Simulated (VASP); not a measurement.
Runs of VASP 6.6.1 on MnCuO2 (Crednerite). Symmetry: C2/m, No. 12, monoclinic system. Conventional cell: a = 5.530 Å, b = 2.884 Å, c = 5.898 Å, α = 90.00°, β = 104.60°, γ = 90.00°. Cu (site symmetry 2/m) is surrounded by 2 O at 2.04 Å. Mn (site symmetry 2/m) is surrounded by 4 O at 1.79 Å. O (site symmetry m) has 2 Mn at 1.79 Å and 1 Cu at 2.04 Å as nearest neighbours. 

```csv
task,potentials or basis,cell,k mesh,cutoff (eV),smearing,gap on the mesh (eV),pressure (GPa),moment (μB),relaxed volume (Å³/atom),largest force (eV/Å)
relaxation of cell and atoms,"VASP PAW PBE potentials, release 64 (Cu, Mn, O)",relaxed,7 × 7 × 4,580,fermi-dirac 0.05 eV,none,0.0,4.00,(b),-
band structure,"VASP PAW PBE potentials, release 64 (Cu, Mn, O)",as given,10 × 10 × 5,500,fermi-dirac 0.05 eV,-,23.2,3.82,-,6.52
relaxation of cell and atoms,"VASP PAW PBE potentials, release 64 (Cu_pv, Mn_pv, O)",relaxed,7 × 7 × 4,600,fermi-dirac 0.05 eV,none,0.0,4.00,11.87,0.01
single point,"VASP PAW PBE potentials, release 64 (Cu, Mn_pv, O)",as given,10 × 10 × 5,520,gaussian 0.029 eV,none,(a),3.84,-,(c)
```

Alike in all rows: level PBE; spin collinear, ferromagnetic start.

**Question.** Estimate the missing entries.

**Answer.** (a) 22.5; (b) 11.92; (c) 6.40.

Caveats: semilocal functionals often make such compounds metallic where correlation or magnetic order opens a gap, which also shifts bond lengths; only a ferromagnetic start was run, and an antiferromagnetic order may lie lower in energy; so large a pressure means that the cell lies far from this level's equilibrium, or that cutoff or potentials fall short (some runs); the cell's inner coordinates are idealised or old, which leaves forces on the atoms (some runs).

A gap of «none» marks a metal or a gap under the smearing width.

The runs don't all hold the same shells in valence.

Wall-clock times with 4 atoms in the input: PBE single point, 3.3 min; PBE band structure, 7.1 min; PBE cell relaxation (2 runs), 22 to 40 min each. They ran on one MPI rank of Intel Xeon Platinum 8488C (Sapphire Rapids). Launch command: `mpirun -np 1 vasp_std > vasp.out`. Each time covers all that its run computed. The hosts were shared, so the times are rough.
